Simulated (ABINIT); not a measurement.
Li2O in ABINIT: the effect of functional

Crystal: Li2O.

```
O Li
1.0
     0.00000    2.32685    2.32685
     2.32685    0.00000    2.32685
     2.32685    2.32685    0.00000
O Li
1 2
Direct
  0.00000 0.00000 0.00000
  0.25000 0.25000 0.25000
  0.75000 0.75000 0.75000
```

The cell comes from a database or a generator and needn't be the stable form of this composition.

Alike in all runs:

- Program: ABINIT 10.8.3 (patched build)
- Task: single point
- Potentials or basis: JTH PAW PBE v2.0
- Cutoff: 762 eV
- k mesh: 10 × 10 × 10
- Occupations: fermi-dirac, width 0.05 eV
- Spin: no spin polarisation

```tsv
functional	gap on the mesh (eV)	pressure (GPa)
LDA	4.76	-7.9
PBEsol	4.78	-3.7
RPBE	5.07	1.9
BLYP	5.26	-0.6
AM05	4.86	-2.8
r2SCAN	5.65	-4.1
SCAN	5.60	-4.7
revPBE	5.04	1.3
PW91	?	?
WC	4.80	-3.5
```

What does the run with functional PW91 give?

gap on the mesh 4.97 eV; pressure -1.8 GPa.

Caveats: the PAW data sets were made with another functional, which shifts forces and pressure a little.

A k mesh can miss the band edges.

Runs at the PBE level aren't shown here.

Run times: 10 timed runs behind this (inputs of 3 atoms) needed 14 to 50 s of wall time each (median 19 s), on one thread of Arm Neoverse V2. For example: LDA single point, 14 s; WC single point, 18 s; PBEsol single point, 21 s; SCAN single point, 50 s. Each time covers all that its run computed. The hosts were shared, so the times are rough.
